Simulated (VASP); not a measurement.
A calculation with VASP 6.6.1 of TaC (native input, structure from a POSCAR):

Contents of INCAR:

```
ALGO = Fast ; EDIFF = 1E-6
ENCUT = 520 ; GGA = PE
ISIF = 2 ; ISMEAR = 0
LASPH = True ; LCHARG = False
LREAL = False ; LWAVE = False
NELM = 80 ; PREC = Accurate
SIGMA = 0.02
```

The input KPOINTS:

```
k-points
0
Gamma
  10 10 10
```

File POSCAR:

```
TaC
1.0
    0.0000000000      2.2230000000      2.2230000000
    2.2230000000      0.0000000000      2.2230000000
    2.2230000000      2.2230000000      0.0000000000
Ta C
1 1
Direct
    0.0000000000      0.0000000000      0.0000000000
    0.5000000000      0.5000000000      0.5000000000
```

Potentials or basis: VASP PAW PBE potentials, release 54 (Ta_pv, C).

The run is started by

```bash
$ cat potpaw_PBE.54/Ta_pv/POTCAR potpaw_PBE.54/C/POTCAR > POTCAR
$ mpirun -np 1 vasp_std > vasp.out
```

Question: Write the same calculation in another form: ASE script, structure typed inline.

Answer: As run:

Contents of run.py:

```python
from ase import Atoms
from ase.calculators.vasp import Vasp
from ase.dft.bandgap import bandgap

atoms = Atoms(
    ['Ta', 'C'],
    cell=[[0.0, 2.223, 2.223], [2.223, 0.0, 2.223], [2.223, 2.223, 0.0]],
    scaled_positions=[[0.0, 0.0, 0.0], [0.5, 0.5, 0.5]],
    pbc=True,
)
calc = Vasp(
    directory='calc',
    xc='pbe',
    pp='PBE',
    setups='recommended',
    pp_version='54',
    prec='Accurate',
    encut=520,
    ediff=1e-06,
    ismear=0,
    sigma=0.02,
    lreal=False,
    lasph=True,
    nelm=80,
    algo='Normal',
    isif=2,
    lwave=False,
    lcharg=True,
    lelf=True,
    lvhar=True,
    kpts=[10, 10, 10],
    gamma=True,
    nbands=14,
)
atoms.calc = calc

print('energy (eV):', atoms.get_potential_energy())
print('free energy (eV):', atoms.get_potential_energy(force_consistent=True))
print('forces (eV/A):')
print(atoms.get_forces())
print('stress (eV/A^3, Voigt):', atoms.get_stress())
print('Fermi level (eV):', calc.get_fermi_level())
gap, top, bottom = bandgap(calc)
print('band gap (eV):', gap, 'from (spin, k, band)', top, 'to', bottom)
```

Potentials or basis: VASP PAW PBE potentials, release 54 (Ta_pv, C).

The run is started by

```sh
$ python run.py
```

Both were run:

|  | native input, structure from a POSCAR | ASE script, structure typed inline |
| --- | --- | --- |
| Pressure | 7.3 GPa | 7.3 GPa |
| Band gap on the k mesh | none (metal or under the smearing width) | none (metal or under the smearing width) |

Keys that steer only the numerical path or the files written may differ.

Of two timed runs behind this (PBE single point; inputs of 2 atoms), the shorter took 5.5 s of wall time and the longer 7.3 s, on one MPI rank of Intel Xeon 6975P-C (Granite Rapids). The hosts were shared, so the times are rough.
